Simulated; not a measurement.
# LuF3 (P-3m1): equation of state

One table from this session's results is given with a row withheld; the runs are named, their logs left out.

Method: DFT HSE06, scalar-relativistic, plane waves, PAW.

## Starting point

It takes space group P-3m1 (No. 164, trigonal). The conventional cell has a = 3.897 Å, b = 3.897 Å, c = 4.284 Å, α = 90.00°, β = 90.00°, γ = 120.00°. F (site symmetry 3m) has 3 Lu at 2.29 Å as nearest neighbours. Around F (site symmetry -3m) lie 2 Lu at 2.14 Å. Lu (site symmetry -3m) is surrounded by 8 F at 2.14 to 2.29 Å.

As a file:

```cif
data_structure
_symmetry_space_group_name_H-M 'P-3m1'
_symmetry_Int_Tables_number 164
_cell_length_a 3.8967
_cell_length_b 3.8967
_cell_length_c 4.2845
_cell_angle_alpha 90.000
_cell_angle_beta 90.000
_cell_angle_gamma 120.000
_cell_volume 56.34
loop_
_atom_site_label
_atom_site_type_symbol
_atom_site_symmetry_multiplicity
_atom_site_Wyckoff_symbol
_atom_site_fract_x
_atom_site_fract_y
_atom_site_fract_z
_atom_site_occupancy
F1 F 2 d 0.33333 0.66667 0.60425 1
F2 F 1 a 0.00000 0.00000 0.00000 1
Lu1 Lu 1 b 0.00000 0.00000 0.50000 1
```

This cell comes from an earlier session at HSE06: 14.085 Å³/atom at -0.09 GPa, on a 6×6×4 mesh.

Volume factors to run: 0.980, 1.020, 0.960, 1.040.

Set-up of the first run:

input.yaml reads:

```yaml
crystal:
  lattice:
    - [3.8705727358, 0.0, 0.0]
    - [-1.9352863679, 3.3520143164, 0.0]
    - [0.0, 0.0, 4.2557306225]
  atoms:
    - { symbol: F, position: [0.3333333333, 0.6666666667, 0.604246606] }
    - { symbol: F, position: [0.6666666667, 0.3333333333, 0.395753394] }
    - { symbol: F, position: [0.0, 0.0, 0.0] }
    - { symbol: Lu, position: [0.0, 0.0, 0.5] }
basis:
  ecutwfc: 420
  ecutrho_ratio: 4
kpoints:
  mp_grid: { grid: [6, 6, 4] }
hamiltonian:
  xc: hse06
scf:
  occupations: { method: gaussian, width: 0.05 }
output:
  forces: true
  stress: true
  eigenvalues: true
relax:
  f_tol: 0.01
  max_steps: 40
  cell: { stress_tol: 0.1, fix: [volume] }
```

Started as:

```
$ dft run input.yaml --threads 4 --pin off --max-ram 8192MiB --backend cpu --events-out ev --progress --plain --runs-dir out
```

Among the steps run: Scaling the volume by 0.980; Volume × 1.020; Scaling the volume by 0.960; Volume × 1.040.

One of the session's tables, all rows but one given; the rest of the session is left out.

It belongs to the step «Energy and pressure against volume». 

| volume (Å³/atom) | energy (meV/atom) | pressure (GPa) | gap (eV) |
| --- | --- | --- | --- |
| 13.522 | 6.26 | 3.81 | 9.50 |
| 13.804 | ? | ? | ? |
| 14.085 | 0.00 | -0.09 | 9.34 |
| 14.367 | 1.75 | -1.81 | 9.24 |
| 14.649 | 6.28 | -3.33 | 9.13 |

**Question.** Estimate the row for volume (Å³/atom) = 13.804.

Worked estimate for «energy (meV/atom)». A straight line through the neighbours (13.522, 6.26) and (14.085, 0.00) gives 6.26 + (0.00 − 6.26) × (13.804 − 13.522) / (14.085 − 13.522) = 3.12; a parabola fitted to 3 rows on both sides gives 1.50.

As computed: energy (meV/atom): 1.43; pressure (GPa): 1.75; gap (eV): 9.43. In «energy (meV/atom)» the line misses by +1.69 and the parabola by +0.07.

Caveats from the session: The program warned that the SCF threshold is loose for the stress of this hybrid run. Warnings in the runs' records: stress scf threshold loose, stress exchange threshold loose.

Wall time of the runs with 4 atoms in the input, where recorded: HSE06 fixed-volume relaxation (4 runs), 79 to 95 s each; HSE06 single point, 3.5 min. They ran on 4 threads of Arm Neoverse V1. The times give a sense of scale, and aren't a controlled comparison. The hosts were shared, so the times are rough. The program was a development build.
